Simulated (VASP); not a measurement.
Here is a VASP 6.6.1 calculation.

Contents of INCAR:

```
SYSTEM = GeSe
PREC = Accurate ; ENCUT = 580
EDIFF = 1E-6 ; ISMEAR = -1
SIGMA = 0.05 ; LREAL = .FALSE.
LASPH = .TRUE. ; NELM = 80
ALGO = Fast ; ISIF = 3
LWAVE = .FALSE. ; LCHARG = .FALSE.
GGA = PE ; IBRION = 2
NSW = 60 ; EDIFFG = -0.02
```

The input KPOINTS:

```
Automatic mesh
0
G
  3 7 6
  0 0 0
```

POSCAR

```
GeSe
1.0
   10.7900000000      0.0000000000      0.0000000000
    0.0000000000      3.8200000000      0.0000000000
    0.0000000000      0.0000000000      4.3800000000
Se Ge
4 4
Direct
    0.1480000000      0.2500000000      0.5030000000
    0.6480000000      0.2500000000      0.9970000000
    0.3520000000      0.7500000000      0.0030000000
    0.8520000000      0.7500000000      0.4970000000
    0.8790000000      0.2500000000      0.1060000000
    0.3790000000      0.2500000000      0.3940000000
    0.6210000000      0.7500000000      0.6060000000
    0.1210000000      0.7500000000      0.8940000000
```

Potentials or basis: VASP PAW PBE potentials, release 64 (Se, Ge).

Command:

```bash
$ cat potpaw_PBE.64/Se/POTCAR potpaw_PBE.64/Ge/POTCAR > POTCAR
$ mpirun -np 1 vasp_std > vasp.out
```

**Question.** Estimate the band gap on the k mesh.

**Answer.** 0.86 eV, indirect (least direct gap 0.91 eV).

**Question.** Estimate the relaxed volume.

**Answer.** 24.60 Å³/atom.

**Question.** Predict the relaxed cell.

**Answer.** a = 11.170 Å, b = 3.885 Å, c = 4.535 Å, α = 90.00°, β = 90.00°, γ = 90.00°.

**Question.** Estimate the space group after relaxing (to 0.05 Å).

**Answer.** Pnma (No. 62).

Forces in eV/Å, atoms in the order of the input:
```
Se   0.004  0.000 -0.011
Se   0.004  0.000  0.011
Se  -0.004  0.000 -0.011
Se  -0.004  0.000  0.011
Ge  -0.014  0.000  0.006
Ge  -0.014  0.000 -0.006
Ge   0.014  0.000  0.006
Ge   0.014  0.000 -0.006
```

Caveat: an odd mesh through Γ misses points on the zone boundary, where band edges often lie.

Time and hardware: the PBE cell relaxation behind this (8 atoms in its input) took 12 min of wall time on one MPI rank of Intel Xeon Platinum 8488C (Sapphire Rapids). The host was shared, so the time is rough.
